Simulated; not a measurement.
# V5S4: what symmetry allows forces and stress to be

```xyz
9
Lattice="-4.5544 4.5544 1.7304 4.5544 -4.5544 1.7304 4.5544 4.5544 -1.7304" Properties=species:S:1:pos:R:3 pbc="T T T"
V     2.9574    3.4356    0.0000
V     5.6732    2.9574    0.0000
V     1.5970    1.1188    1.7304
V    -1.1188    1.5970    1.7304
V     0.0000    0.0000    0.0000
S     0.5813    2.6085    0.0000
S     6.5003    0.5813    0.0000
S     3.9731    1.9459    1.7304
S    -1.9459    3.9731    1.7304
```

Theory: DFT PBE, scalar-relativistic, plane waves, PAW.

Cutoff 420 eV; k points 12×12×12 on the computed 9-atom cell (Γ-centred); Gaussian smearing, width 0.10 eV; no spin polarisation.

This distorted cell has space group I4/m, with 8 operations.

Without a calculation: in which directions can each atom feel a force?

A force must be left unchanged by every operation that keeps its atom in place, so it lies in the space that those operations leave fixed. Atoms that the group maps onto each other feel forces of one size.
| atom | site symmetry | operations at the site | equivalent to atom | allowed force (Cartesian) |
| --- | --- | --- | --- | --- |
| V1 | m.. | 2 | 1 | in the plane normal to (0.00, 0.00, 1.00) |
| V2 | m.. | 2 | 1 | in the plane normal to (0.00, 0.00, 1.00) |
| V3 | m.. | 2 | 1 | in the plane normal to (0.00, 0.00, 1.00) |
| V4 | m.. | 2 | 1 | in the plane normal to (0.00, 0.00, 1.00) |
| V5 | 4/m.. | 8 | 5 | none |
| S6 | m.. | 2 | 6 | in the plane normal to (0.00, 0.00, 1.00) |
| S7 | m.. | 2 | 6 | in the plane normal to (0.00, 0.00, 1.00) |
| S8 | m.. | 2 | 6 | in the plane normal to (0.00, 0.00, 1.00) |
| S9 | m.. | 2 | 6 | in the plane normal to (0.00, 0.00, 1.00) |

That leaves 4 independent force components of 27. A relaxation in this cell that keeps the symmetry moves the atoms in these directions alone.

And the stress tensor?

It must be invariant under the point group, which leaves 2 independent components: yz, xz, xy vanish; xx = yy.

Do the computed values obey this?

Yes. Forces (eV/Å):
```
V1  -0.805 -0.047  0.000
V2   0.047 -0.805  0.000
V3   0.805  0.047  0.000
V4  -0.047  0.805  0.000
V5   0.000  0.000  0.000
S6   0.223 -1.710  0.000
S7   1.710  0.223  0.000
S8  -0.223  1.710  0.000
S9  -1.710 -0.223  0.000
```

Stress (GPa, compression positive, xx yy zz yz xz xy): -12.74 -12.74 -12.80 0.00 0.00 0.00. The program imposes the same operations on density, forces and stress, so this confirms the analysis and is no independent test of the calculation.

Spin polarisation was left out, and a magnetic state may lie lower.

Cost: 1 run of about 1.6 core-minutes, on AMD EPYC 7R43 (Zen 3) (shared hosts).